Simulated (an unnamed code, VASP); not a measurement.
This is a calculation of NiO2 for VASP 6.6.1.

Contents of INCAR:

```
  PREC = Accurate
  ENCUT = 520
  EDIFF = 1E-7
  ISMEAR = -1
  SIGMA = 0.05
  LREAL = False
  LASPH = True
  NELM = 120
  ALGO = Normal
  ISIF = 2
  LWAVE = False
  LCHARG = False
  ISPIN = 2
  MAGMOM = 1 0 0
  LORBIT = 11
  LMAXMIX = 4
  GGA = PE
  NBANDS = 22
```

File KPOINTS:

```
regular mesh
0
Gamma
  11 11 6
```

POSCAR

```
NiO2
1.0
    2.3879370572     -1.3783266343      0.0000000000
    2.3879370572      1.3783266343      0.0000000000
   -1.5745105776      0.0000000000      4.4329266379
Ni O
1 2
Direct
    0.0000000000      0.0000000000      0.0000000000
    0.2620000000      0.2620000000      0.7690000000
    0.7380000000      0.7380000000      0.2310000000
```

Potentials or basis: VASP PAW PBE potentials, release 64 (Ni, O).

Run with:

```bash
$ cat potpaw_PBE.64/Ni/POTCAR potpaw_PBE.64/O/POTCAR > POTCAR
$ mpirun -np 1 vasp_std > vasp.out
```

Task: Set up the same calculation for the unnamed code. Potentials there: unnamed-code PAW.

Result: As run (the cutoff follows the program's own potentials):

input.yaml

```yaml
crystal:
  lattice:
    - [2.3879370572, -1.3783266343, 0.0]
    - [2.3879370572, 1.3783266343, 0.0]
    - [-1.5745105776, 0.0, 4.4329266379]
  atoms:
    - { symbol: Ni, position: [0.0, 0.0, 0.0], spin: 1.0 }
    - { symbol: O, position: [0.262, 0.262, 0.769] }
    - { symbol: O, position: [0.738, 0.738, 0.231] }
hamiltonian:
  xc: pbe
  pseudopotentials: { kind: paw }
magnetization:
  spin_polarized: true
kpoints:
  mp_grid: { grid: [11, 11, 6] }
scf:
  occupations: { method: fermi_dirac, width: 0.05 }
output:
  forces: true
  stress: true
  eigenvalues: true
```

Potentials or basis: unnamed-code PAW.

The run is started by

```bash
$ dft run input.yaml --threads 2 --pin off --max-ram 5120MiB --backend cpu --events-out ev --progress --plain --runs-dir out
```

Both were run:

|  | VASP | unnamed code | unnamed code less VASP |
| --- | --- | --- | --- |
| gap on the k mesh at the Fermi level (eV) | 0.77 | 0.81 | +0.032 |
| least direct gap on the mesh (eV) | 0.94 | 0.97 | +0.031 |
| pressure (GPa) | 1.7 | 1.0 | -0.70 |
| largest component of the traceless stress (GPa) | 7.78 | 7.70 | -0.084 |
| rms of the force components (eV/Å) | 0.502 | 0.543 | +0.0408 |
| net moment per atom (μB) | 0.00 | 0.00 | 0.000 |

Atom by atom the forces differ by 0.042 eV/Å (rms over components). The two sets of potentials don't hold the same shells in valence.

Caveats: forces of over 1 eV/Å show positions far from the minimum, so gaps and moduli don't describe the material at rest; an odd mesh through Γ misses points on the zone boundary, where band edges often lie (VASP); odd divisions of the mesh miss points on the zone boundary, where band edges often lie, so the gap on the mesh can be too wide (unnamed code); the pressure holds a Pulay correction of +0.9 GPa for the finite cutoff (unnamed code); the starting moments weren't kept (unnamed code).

How long it took:

|  | VASP | unnamed code |
| --- | --- | --- |
| wall time | not given | 14 s |
| run on | 1 core | 2 threads |
| processor | Intel Xeon Platinum 8488C (Sapphire Rapids) | Intel Xeon at 2.7 GHz |
| launch command | `mpirun -np 1 vasp_std > vasp.out` | `dft run input.yaml --threads 2 --pin off --max-ram 5120MiB --backend cpu --events-out ev --progress --plain --runs-dir out` |

Each run was timed once on a host shared with other jobs, which can slow it. A run may also have computed things that aren't shown. The unnamed code was a development build.
